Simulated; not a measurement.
BaO: the effect of functional

BaO:

```xyz
2
Lattice="0.0000 2.7862 2.7862 2.7862 0.0000 2.7862 2.7862 2.7862 0.0000" Properties=species:S:1:pos:R:3 pbc="T T T"
Ba    0.0000    0.0000    0.0000
O     2.7862    2.7862    2.7862
```

The cell isn't the ideal one: volume scaled by 1.04.

Alike in all runs:

* Program: an electronic-structure code
* Task: single point
* Potentials or basis: all-electron LAPW, scalar-relativistic
* Cutoff: 192 eV (chosen from the basis error)
* Basis error allowed: 0.001 eV/atom
* k mesh: 8 × 8 × 8
* Occupations: fermi-dirac, width 0.05 eV
* Spin: no spin polarisation

```tsv
functional	gap on the mesh (eV)	pressure (GPa)
LDA	1.96	-5.4
PBEsol	2.00	-3.1
r2SCAN	?	?
```

Task: What does the run with functional r2SCAN give?

Result: gap on the mesh 2.42 eV; pressure -1.1 GPa.

Caveats: spin-orbit coupling is left out, which moves the levels of the heavy elements.

A k mesh can miss the band edges.

Timing: 3 timed runs behind this (inputs of 2 atoms) took 3.1 to 4.7 s of wall time each, on one thread of Intel Xeon 6975P-C (Granite Rapids). The hosts were shared, and the program was a development build.
